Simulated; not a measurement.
What does this script print? It uses the Python package of the program (0.2.0).

Script `bw_drho.py`:
```python
"""Density difference of BW against its sublattices."""

import dft as az
import numpy as np

vectors0 = np.array([
    [1.580906, -4.241116, 0.0],
    [1.580906, 4.241116, 0.0],
    [0.0, 0.0, 3.095127],
])
sites = [
    ("B", (0.561022, 0.438978, 0.25)),
    ("B", (0.438978, 0.561022, 0.75)),
    ("W", (0.855385, 0.144615, 0.25)),
    ("W", (0.144615, 0.855385, 0.75)),
]


def make_crystal(cell):
    crystal = az.Crystal(lattice=az.Lattice.of(cell))
    for symbol, position in sites:
        crystal = crystal.atom(symbol, position)
    return crystal

# same cell, cutoff and mesh for the crystal and its parts
def solve(crystal):
    return (
        crystal.calculation()
        .occupations(az.OccupationsMethod.FERMI_DIRAC, width=0.1)
        .scf(max_iterations=100)
        .functional("PBEsol")
        .basis(460, grid_basis="typed")
        .kpoints(8, 8, 8)
        .density()
        .run(threads=1)
    )


whole = solve(make_crystal(vectors0))
difference = whole.density().channels[0].density_e_per_ang3.copy()
binding = whole.report["free_energy_ev"]
for element in ["B", "W"]:
    part = az.Crystal(lattice=az.Lattice.of(vectors0))
    for symbol, position in sites:
        if symbol == element:
            part = part.atom(symbol, position)
    alone = solve(part)
    difference -= alone.density().channels[0].density_e_per_ang3
    binding -= alone.report["free_energy_ev"]
    print(f"{element} sublattice: {alone.report['n_electrons']:g} electrons, {alone.report['n_iterations']} iterations")

voxel = abs(np.linalg.det(vectors0)) / difference.size
print(f"energy of the crystal less its unpolarised sublattices: {binding / len(sites):.4f} eV/atom")
print(f"net charge of the difference {difference.sum() * voxel:.5f} e, charge rearranged {0.5 * np.abs(difference).sum() * voxel:.3f} e")
print(f"extremes {difference.min():.4f} and {difference.max():.4f} e/A^3")
for (symbol, position) in sites:
    index = tuple(int(round(p * n)) % n for p, n in zip(position, difference.shape))
    print(f"  change of the pseudo-density at the grid point nearest {symbol}: {difference[index]:+.4f} e/A^3")
profile = difference.mean(axis=(0, 1))
print("planar mean along the third vector:", np.round(profile[:: max(len(profile) // 12, 1)], 4))
```

```console
$ python bw_drho.py
B sublattice: 6 electrons, 6 iterations
W sublattice: 28 electrons, 6 iterations
energy of the crystal less its unpolarised sublattices: -2.6718 eV/atom
net charge of the difference 0.00000 e, charge rearranged 0.716 e
extremes -0.1590 and 0.1563 e/A^3
  change of the pseudo-density at the grid point nearest B: -0.1085 e/A^3
  change of the pseudo-density at the grid point nearest B: -0.1085 e/A^3
  change of the pseudo-density at the grid point nearest W: -0.0400 e/A^3
  change of the pseudo-density at the grid point nearest W: -0.0400 e/A^3
planar mean along the third vector: [-0.0082 -0.0048  0.0041  0.0095  0.0041 -0.0048 -0.0082 -0.0048  0.0041
  0.0095  0.0041 -0.0048]
```

The settings weren't tested for convergence. The run is spin-unpolarised. The mesh is modest for a metal, so energies can be off by several to tens of meV an atom and pressures by half a GPa or more; differences at equal mesh fare better. Spin-orbit coupling, which matters for elements this heavy, is left out. Densities and potentials on the grid are those of the valence electrons, and inside the cores they hang on the potentials used. The structure comes from a database of computed cells and needn't be a stable or known phase. Charge moved counts every rearrangement, bonding and polarisation too, and is no transfer between atoms; the bare sublattices are artificial references. Values near the nuclei depend on the potentials. Wall time of the script: 7.6 s on 1 thread of Arm Neoverse V2 (shared host), peak memory 0.42 GiB.
